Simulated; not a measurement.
Input for the program (plane-wave DFT, PAW):

```yaml
crystal:
  lattice:
    - [2.6697137336, 0.0, 0.0]
    - [0.0, 7.0076614623, 0.0]
    - [0.0, 0.0, 28.5904207119]
  atoms:
    - { symbol: O, position: [0.0, 0.0, 0.2623256256] }
    - { symbol: W, position: [0.0, 0.5, 0.3161710823] }
    - { symbol: W, position: [0.5, 0.0, 0.3161710823] }
    - { symbol: O, position: [0.5, 0.2803169763, 0.3161710823] }
    - { symbol: O, position: [0.5, 0.7196830237, 0.3161710823] }
    - { symbol: O, position: [0.0, 0.0, 0.3700165389] }
    - { symbol: O, position: [0.0, 0.5, 0.3848782374] }
    - { symbol: W, position: [0.0, 0.0, 0.4387236941] }
    - { symbol: W, position: [0.5, 0.5, 0.4387236941] }
    - { symbol: O, position: [0.5, 0.7803169763, 0.4387236941] }
    - { symbol: O, position: [0.5, 0.2196830237, 0.4387236941] }
    - { symbol: O, position: [0.0, 0.5, 0.4925691507] }
    - { symbol: O, position: [0.0, 0.0, 0.5074308493] }
    - { symbol: W, position: [0.0, 0.5, 0.5612763059] }
    - { symbol: W, position: [0.5, 0.0, 0.5612763059] }
    - { symbol: O, position: [0.5, 0.2803169763, 0.5612763059] }
    - { symbol: O, position: [0.5, 0.7196830237, 0.5612763059] }
    - { symbol: O, position: [0.0, 0.0, 0.6151217626] }
    - { symbol: O, position: [0.0, 0.5, 0.6299834611] }
    - { symbol: W, position: [0.0, 0.0, 0.6838289177] }
    - { symbol: W, position: [0.5, 0.5, 0.6838289177] }
    - { symbol: O, position: [0.5, 0.7803169763, 0.6838289177] }
    - { symbol: O, position: [0.5, 0.2196830237, 0.6838289177] }
    - { symbol: O, position: [0.0, 0.5, 0.7376743744] }
basis:
  ecutwfc: 420
kpoints:
  mp_grid: { grid: [13, 5, 1] }
hamiltonian:
  xc: pbesol
scf:
  occupations: { method: gaussian, width: 0.1 }
  max_iter: 67
output:
  forces: true
  stress: true
  eigenvalues: true
efield:
  axis: 3
  dipole_correction: true
  ramp_width: 0.04
  amplitude: 0.1
```

Launched with
```bash
dft run input.yaml --threads 2 --pin off --max-ram 5120MiB --backend cpu --events-out ev --progress --plain --runs-dir out
```

Theory: DFT PBEsol, scalar-relativistic, plane waves, PAW.

Abridged output:

```
Pseudopotentials: kind: paw
Pseudopotential: O, paw, valence charge 6, recommended cutoff 420 eV (normal)
Pseudopotential: W, paw, valence charge 14, recommended cutoff 420 eV (normal)
Functional definition: PBEsol
Crystal: 24 atoms, lattice volume = 534.882 Å³
Basis set: ecut = 420 eV, 10525 PW (Γ), exchange–correlation on 36×96×384 points (8 copies of the dense FFT grid, shifted against one another)
Bands: 128, of which v1, the nominal top of the filled ones, is band 104 counted from 1 (103 counted from 0)
Symmetry: 4 space group operations
k-points: 21 of 65
Initial density: superposition of atomic densities (neutral atoms: chi_scale 0, normalization atom, screened)
Initial wavefunctions: pseudopotential atomic-orbital guess
Functional: x = pbesol(κ = 0.804, μ = 0.12345679), c = pbesol(β = 0.046)
SCF iter   1: F=—  HF=-91048.557649 eV  |F-HF|=—  |Δ(HF+E_count)|=         —  Δρ=1.22e-1  dr2=8.86e1  ethr=3.10e-3  p=0.148 e·Å  D=5.02e-2 V/Å  ΔV_dip=-1.43 eV  dr2_dipole=7.06e-4  V_vac-E_F(+/−)=6.55/5.30 eV  ⟨swp⟩=6.9  Hψ=11533  notcnv=0  defer=14
efield: sawtooth ramp at fractional position 0.9800 (placed from the atoms, in the widest stretch of the axis that holds none; the zero of the levels goes with the place), width 0.0400; the density the first Hamiltonian is built on has a dipole p = 0.148 e·Å; the dipole correction subtracts the counter field D = 5.02e-2 V/Å, which shifts the + side's vacuum level by -1.43 eV against the − side's; the planar-averaged density in the ramp window peaks in size at 4.2e-6 e/Å³
SCF iter   2: F=—  HF=-91060.381236 eV  |F-HF|=—  |Δ(HF+E_count)|=    1.18e1  Δρ=1.89e-1  dr2=1.92e2  ethr=3.10e-3  p=0.146 e·Å  D=4.94e-2 V/Å  ΔV_dip=-1.41 eV  dr2_dipole=1.34e-3  V_vac-E_F(+/−)=4.87/3.60 eV  ⟨swp⟩=4.2  Hψ=8284  notcnv=0  defer=348
SCF iter   3: F=—  HF=-91028.692973 eV  |F-HF|=—  |Δ(HF+E_count)|=    3.17e1  Δρ=4.92e-2  dr2=9.36e0  ethr=3.10e-3  p=0.147 e·Å  D=4.99e-2 V/Å  ΔV_dip=-1.43 eV  dr2_dipole=8.18e-4  V_vac-E_F(+/−)=5.76/4.50 eV  ⟨swp⟩=4.0  Hψ=6292  notcnv=0  defer=317
SCF iter   4: F=—  HF=-91026.948819 eV  |F-HF|=—  |Δ(HF+E_count)|=    1.74e0  Δρ=1.32e-2  dr2=8.25e-1  ethr=3.10e-3  p=0.145 e·Å  D=4.91e-2 V/Å  ΔV_dip=-1.40 eV  dr2_dipole=6.89e-6  V_vac-E_F(+/−)=5.96/4.68 eV  ⟨swp⟩=2.5  Hψ=4807  notcnv=0  defer=304
SCF iter   5: F=—  HF=-91026.845392 eV  |F-HF|=—  |Δ(HF+E_count)|=   1.03e-1  Δρ=3.84e-3  dr2=1.45e-1  ethr=3.97e-4  p=0.146 e·Å  D=4.93e-2 V/Å  ΔV_dip=-1.41 eV  dr2_dipole=2.41e-7  V_vac-E_F(+/−)=5.99/4.72 eV  ⟨swp⟩=2.2  Hψ=4125  notcnv=0  defer=304
SCF iter   6: F=—  HF=-91026.863051 eV  |F-HF|=—  |Δ(HF+E_count)|=   1.77e-2  Δρ=2.29e-3  dr2=3.16e-2  ethr=6.95e-5  p=0.146 e·Å  D=4.93e-2 V/Å  ΔV_dip=-1.41 eV  dr2_dipole=8.54e-6  V_vac-E_F(+/−)=6.01/4.74 eV  ⟨swp⟩=2.0  Hψ=3982  notcnv=0  defer=304
SCF iter   7: F=—  HF=-91026.867350 eV  |F-HF|=—  |Δ(HF+E_count)|=   4.30e-3  Δρ=7.04e-4  dr2=2.89e-3  ethr=1.52e-5  p=0.146 e·Å  D=4.94e-2 V/Å  ΔV_dip=-1.41 eV  dr2_dipole=4.40e-7  V_vac-E_F(+/−)=6.03/4.76 eV  ⟨swp⟩=2.0  Hψ=3905  notcnv=0  defer=304
SCF iter   8: F=—  HF=-91026.867918 eV  |F-HF|=—  |Δ(HF+E_count)|=   5.68e-4  Δρ=2.00e-4  dr2=2.83e-4  ethr=1.39e-6  p=0.146 e·Å  D=4.94e-2 V/Å  ΔV_dip=-1.41 eV  dr2_dipole=2.03e-7  V_vac-E_F(+/−)=6.04/4.77 eV  ⟨swp⟩=2.3  Hψ=4445  notcnv=0  defer=302
SCF iter   9: F=—  HF=-91026.868038 eV  |F-HF|=—  |Δ(HF+E_count)|=   1.20e-4  Δρ=6.36e-5  dr2=2.91e-5  ethr=1.36e-7  p=0.146 e·Å  D=4.94e-2 V/Å  ΔV_dip=-1.41 eV  dr2_dipole=7.87e-9  V_vac-E_F(+/−)=6.04/4.77 eV  ⟨swp⟩=2.0  Hψ=3602  notcnv=0  defer=302
SCF iter  10: F=—  HF=-91026.867802 eV  |F-HF|=—  |Δ(HF+E_count)|=   2.36e-4  Δρ=2.52e-5  dr2=4.10e-6  ethr=1.40e-8  p=0.146 e·Å  D=4.94e-2 V/Å  ΔV_dip=-1.41 eV  dr2_dipole=7.88e-10  V_vac-E_F(+/−)=6.04/4.77 eV  ⟨swp⟩=2.1  Hψ=4453  notcnv=0  defer=302
SCF iter  11: F=—  HF=-91026.867805 eV  |F-HF|=—  |Δ(HF+E_count)|=   2.98e-6  Δρ=1.22e-5  dr2=1.06e-6  ethr=1.97e-9  p=0.146 e·Å  D=4.94e-2 V/Å  ΔV_dip=-1.41 eV  dr2_dipole=1.01e-8  V_vac-E_F(+/−)=6.04/4.77 eV  ⟨swp⟩=2.8  Hψ=4423  notcnv=0  defer=302
SCF iter  12: F=—  HF=-91026.867806 eV  |F-HF|=—  |Δ(HF+E_count)|=   3.54e-7  Δρ=3.91e-6  dr2=1.47e-7  ethr=5.09e-10  p=0.146 e·Å  D=4.94e-2 V/Å  ΔV_dip=-1.41 eV  dr2_dipole=3.80e-10  V_vac-E_F(+/−)=6.04/4.77 eV  ⟨swp⟩=2.0  Hψ=3869  notcnv=0  defer=302
SCF iter  13: F=-91026.867806 eV  HF=-91026.867806 eV  |F-HF|=2.20e-7  |Δ(HF+E_count)|=   3.45e-8  Δρ=1.72e-6  dr2=1.93e-8  ethr=4.81e-11  p=0.146 e·Å  D=4.94e-2 V/Å  ΔV_dip=-1.41 eV  dr2_dipole=3.28e-10  V_vac-E_F(+/−)=6.04/4.77 eV  ⟨swp⟩=17.0  Hψ=14759  notcnv=0
SCF 1 converged in 13 iterations: F = -91026.867806 eV  dr2 = 1.93e-8
SCF converged after 13 iterations
Free energy (F): -91026.867806 eV
Harris-Foulkes:  -91026.867806 eV  (|F-HF|=2.20e-7)
Internal energy: -91026.822993 eV  (E = F + TS)
E sigma→0 (E₀):  -91026.845400 eV
Entropy (-TS):   -0.044812 eV (-1.867 meV/atom)
Fermi energy:    4.412848 eV
Dipole field:    D = 0.049410 V/Å  (p = 0.146054 e·Å, saw-weighted, corrected)
Work function:   not extracted (applied field tilts the vacuum); planar V_es + V_field profile in the machine report
Levels:          The Fermi level and band energies are counted from a zero that moves with the ramp; work functions are not
--- Per-component energies (eV) ---
  E_band       = -3422.823241
  E_kinetic    = 6394.789767
  E_local      = -276904.249840  (includes V_loc(G=0)·N_el)
  E_nonlocal   = 795.205007
  E_hartree    = 135632.345920
  E_xc         = -3273.345058
  E_vxc        = -3386.349528  (∫ρ·V_xc dr)
  E_paw        = -69925.218439  (= ΣΔE_a)
  E_vpaw       = -1586.967448  (= ΣTr[D̂ρ^β])
  E_aug_tail   = 0.038744  (compensation charges beyond the density's cutoff)
  E_efield     = -0.010997  (sawtooth field / dipole correction)
  E_vefield    = -0.007389  (∫n·V_field dr)
  E_ewald      = 116251.282958
  E_core_change = 2.338944  (= ΣΔE_core)
  E_smearing   = -0.044812  (= −TS)
--- Forces (eV/Å), atoms counted from 1 ---
  atom   1  O      0.00000000     0.00000000     3.28932959
  atom   2  W      0.00000000     0.00000000     2.25306856
  atom   3  W      0.00000000     0.00000000    -4.09915782
  atom   4  O      0.00000000     0.04758260    -0.18704495
  atom   5  O      0.00000000    -0.04758260    -0.18704495
  atom   6  O      0.00000000     0.00000000     0.31531181
  atom   7  O      0.00000000     0.00000000    -1.15990236
  atom   8  W      0.00000000     0.00000000    -0.04760188
  atom   9  W      0.00000000     0.00000000    -0.06092309
  atom  10  O      0.00000000    -0.02329602    -0.04861891
  atom  11  O      0.00000000     0.02329602    -0.04861891
  atom  12  O      0.00000000     0.00000000    -0.24936519
  atom  13  O      0.00000000     0.00000000     0.24977941
  atom  14  W      0.00000000     0.00000000     0.03880336
  atom  15  W      0.00000000     0.00000000     0.06198116
  atom  16  O      0.00000000    -0.02195295     0.04886161
  atom  17  O      0.00000000     0.02195295     0.04886161
  atom  18  O      0.00000000     0.00000000     1.17562087
  atom  19  O      0.00000000     0.00000000    -0.30532390
  atom  20  W      0.00000000     0.00000000    -2.25375345
  atom  21  W      0.00000000     0.00000000     4.16123675
  atom  22  O      0.00000000     0.06536969     0.18309401
  atom  23  O      0.00000000    -0.06536969     0.18309401
  atom  24  O      0.00000000     0.00000000    -3.36169630
--- Stress (GPa, compression-positive) ---
       -0.127206       0.000000       0.000000
        0.000000       0.199210       0.000000
        0.000000       0.000000      -4.608543
  P = ⅓ Tr σ = -1.5122 GPa (-15.122 kbar)
--- Band table (eV; the first three rows and the last of 21) ---
  k-point 0: bands = ["-71.0541", "-71.0535", "-71.0361", "-71.0338", "-71.0234", "-71.0151", "-70.8917", "-70.8904", "-35.6033", "-35.6001", "-35.5336", "-35.5261", "-35.5085", "-35.5060", "-35.4382", "-35.4327", "-35.3597", "-35.3586", "-35.3537", "-35.3532", "-35.2421", "-35.2399", "-35.1906", "-35.1905", "-34.7336", "-34.7326", "-34.7043", "-34.7018", "-34.6096", "-34.6020", "-34.5498", "-34.5491", "-16.9602", "-16.7668", "-16.5870", "-16.4972", "-16.3955", "-16.1146", "-15.8418", "-15.7815", "-15.3687", "-15.3452", "-15.1149", "-15.1132", "-15.0291", "-14.9897", "-13.3949", "-13.3781", "-5.3925", "-5.3315", "-5.2917", "-5.2478", "-4.9901", "-4.8518", "-4.0750", "-3.9370", "-3.8736", "-3 ...
  k-point 1: bands = ["-71.0541", "-71.0535", "-71.0360", "-71.0337", "-71.0234", "-71.0151", "-70.8917", "-70.8904", "-35.5963", "-35.5931", "-35.5335", "-35.5261", "-35.5019", "-35.4998", "-35.4377", "-35.4332", "-35.3672", "-35.3611", "-35.3581", "-35.3537", "-35.2490", "-35.2468", "-35.1907", "-35.1905", "-34.7336", "-34.7326", "-34.7042", "-34.7017", "-34.6097", "-34.6021", "-34.5498", "-34.5492", "-16.8840", "-16.6787", "-16.4759", "-16.4280", "-16.3673", "-16.1076", "-15.8432", "-15.7716", "-15.3924", "-15.3645", "-15.2436", "-15.2303", "-15.1488", "-15.1352", "-13.3929", "-13.3762", "-5.1748", "-5.0462", "-4.9991", "-4.9755", "-4.9457", "-4.7546", "-3.9590", "-3.9375", "-3.8608", "-3 ...
  k-point 2: bands = ["-71.0541", "-71.0535", "-71.0360", "-71.0337", "-71.0234", "-71.0151", "-70.8917", "-70.8904", "-35.5838", "-35.5807", "-35.5335", "-35.5261", "-35.4901", "-35.4892", "-35.4363", "-35.4346", "-35.3804", "-35.3742", "-35.3569", "-35.3550", "-35.2607", "-35.2590", "-35.1907", "-35.1906", "-34.7335", "-34.7325", "-34.7041", "-34.7016", "-34.6099", "-34.6022", "-34.5499", "-34.5493", "-16.7105", "-16.5795", "-16.3529", "-16.2016", "-16.1314", "-16.0972", "-15.8311", "-15.7994", "-15.5821", "-15.5250", "-15.4588", "-15.4468", "-15.3266", "-15.2889", "-13.3903", "-13.3736", "-5.0147", "-4.9965", "-4.2777", "-4.2593", "-4.2158", "-4.1556", "-3.9354", "-3.8900", "-3.5355", "-3 ...
  k-point 20: bands = ["-70.9702", "-70.9696", "-70.9529", "-70.9506", "-70.9403", "-70.9320", "-70.8080", "-70.8067", "-35.9403", "-35.9394", "-35.8935", "-35.8911", "-35.8161", "-35.8088", "-35.7588", "-35.7582", "-35.4529", "-35.4499", "-35.3954", "-35.3865", "-35.3576", "-35.3574", "-35.2402", "-35.2388", "-35.2104", "-35.2097", "-35.1616", "-35.1553", "-35.0410", "-35.0393", "-34.9837", "-34.9835", "-15.9999", "-15.9989", "-15.9633", "-15.9624", "-15.9039", "-15.9030", "-15.4862", "-15.4716", "-14.9699", "-14.9656", "-14.7589", "-14.7582", "-14.6622", "-14.6599", "-13.0129", "-12.9976", "-4.5529", "-4.5478", "-4.5044", "-4.4832", "-4.4457", "-4.4371", "-4.4205", "-4.3929", "-4.3122", "- ...
```

The run converged.

The run took 67 s on 2 threads of Intel(R) Xeon(R) 6975P-C (Granite Rapids), on a shared host, peak memory 1.7 GiB.

Spin–orbit coupling is left out, which can shift energies with elements as heavy as these. Spin polarisation was left out, and a magnetic state may lie lower.